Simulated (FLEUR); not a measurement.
**LuTe: single point with PBE**

The system is LuTe.

```
Lu Te
1.0
     0.00000    2.98050    2.98050
     2.98050    0.00000    2.98050
     2.98050    2.98050    0.00000
Lu Te
1 1
Direct
  0.00000 0.00000 0.00000
  0.50000 0.50000 0.50000
```

| Property | Result |
| --- | --- |
| Program | FLEUR MaX-R8.1 (later development tree) |
| Task | single point |
| Functional | PBE |
| Potentials or basis | all-electron |
| Basis | FLAPW |
| Kmax | 4.21 1/bohr |
| k mesh | 8 × 8 × 8 |
| Occupations | fermi-dirac, width 0.05 eV |
| Spin | no spin polarisation |
| Gmax | 13 1/bohr |
| Muffin-tin radii | Lu 2.66, Te 2.33 bohr |
| lmax | Lu 11, Te 10 |
| Local orbitals a species | Lu 4, Te 6 |
| Max iterations | 60 |
| Mixing factor | 0.05 |
| Mixer | Anderson |
| Mixer history | 15 |
| Density convergence | 1e-05 me/bohr^3 |

```json
{
  "Band gap on the k mesh": "none (metal or under the smearing width)",
  "Valence electrons inside the program's atomic spheres": "Lu 23.02; Te 19.26 (radii Lu 2.66, Te 2.33 bohr)"
}
```

Levels at points of the mesh, in eV from the Fermi level:
```tsv
k point	band 21	band 22	band 23	band 24	band 25	band 26	band 27	band 28
(0.00, 0.00, 0.00)	-2.17	-2.17	-2.17	-0.23	-0.23	-0.23	0.49	0.49
(0.00, 0.00, 0.50)	-6.26	-4.36	-4.36	1.50	1.97	2.11	2.11	4.44
(0.00, 0.50, 0.50)	-5.69	-3.56	-3.56	-2.07	0.20	1.55	3.05	3.05
```

Core levels (eV from the Fermi level):
| atom | levels |
| --- | --- |
| 1 Lu | 1s1/2 -63161.8, 2s1/2 -10742.2, 2p1/2 -10251.8, 2p3/2 -9134.1, 3s1/2 -2431.9, 3p1/2 -2215.2, 3p3/2 -1976.8, 4s1/2 -481.5, 3d3/2 -1609.5, 3d5/2 -1557.5, 4p1/2 -393.3, 4p3/2 -339.1, 4d3/2 -194.2, 4d5/2 -184.3 |
| 2 Te | 1s1/2 -31604.0, 2s1/2 -4842.1, 2p1/2 -4536.3, 2p3/2 -4261.8, 3s1/2 -960.9, 3p1/2 -835.2, 3p3/2 -784.0, 4s1/2 -160.7, 3d3/2 -562.4, 3d5/2 -551.7 |

Wall time 93 s on 1 thread of Intel(R) Xeon(R) Platinum 8488C (Sapphire Rapids), on a shared host, peak memory 0.08 GiB.

Spin-orbit coupling is left out, which matters for the levels of Lu, Te.
